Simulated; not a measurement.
Runs of the program on Bi. Symmetry: R-3m, No. 166, trigonal system. The conventional cell has a = 4.535 Å, b = 4.535 Å, c = 11.814 Å, α = 90.00°, β = 90.00°, γ = 120.00°. Bi (site symmetry 3m) has 6 Bi at 3.06 to 3.52 Å as nearest neighbours.

| task | level | cutoff (eV) | smearing | gap on the mesh (eV) | pressure (GPa) | V0 of scaled cells (Å³/atom) | B0 (GPa) | largest force (eV/Å) |
| --- | --- | --- | --- | --- | --- | --- | --- | --- |
| equation of state | r2SCAN | - | fermi-dirac 0.05 eV | - | - | (b) | 47 | - |
| single point | PBE | 214 | gaussian 0.1 eV | 0.26 | 2.1 | - | - | 0.20 |
| single point | LDA | 214 | gaussian 0.02 eV | (a) | -1.6 | - | - | 0.05 |
| equation of state | LDA | - | fermi-dirac 0.05 eV | - | - | 33.98 | 53 | - |
| single point | PBEsol | 214 | gaussian 0.02 eV | 0.26 | -0.3 | - | - | 0.13 |

Alike in all rows: potentials or basis all-electron LAPW, scalar-relativistic; no spin polarisation; cell as given; k mesh 7 × 7 × 7; basis error allowed 0.001 eV/atom.

Fill in the values left out.

(a) 0.27; (b) 35.92.

Caveats: spin-orbit coupling is left out, which as a rule narrows the gap of such compounds by several tenths of an eV (some runs); an odd mesh through Γ misses points on the zone boundary, where band edges often lie (some runs); the cell was scaled at fixed shape and fractional positions, which overstates the stiffness of a crystal with free parameters, most of all of layers and chains (some runs); spin-orbit coupling is left out, which moves the levels of the heavy elements (some runs).

A k mesh can miss the band edges, and the runs leave out spin-orbit coupling on Bi.

Wall times with 2 atoms in the input: LDA single point, 20 s; PBEsol single point, 20 s; PBE single point, 20 s; r2SCAN equation of state, 58 s; LDA equation of state, 2.3 min. They ran on one thread of AMD EPYC 9R45 (Zen 5) or Arm Neoverse V2. The times give a sense of scale, and aren't a controlled comparison. The hosts were shared, so the times are rough. The program was a development build.
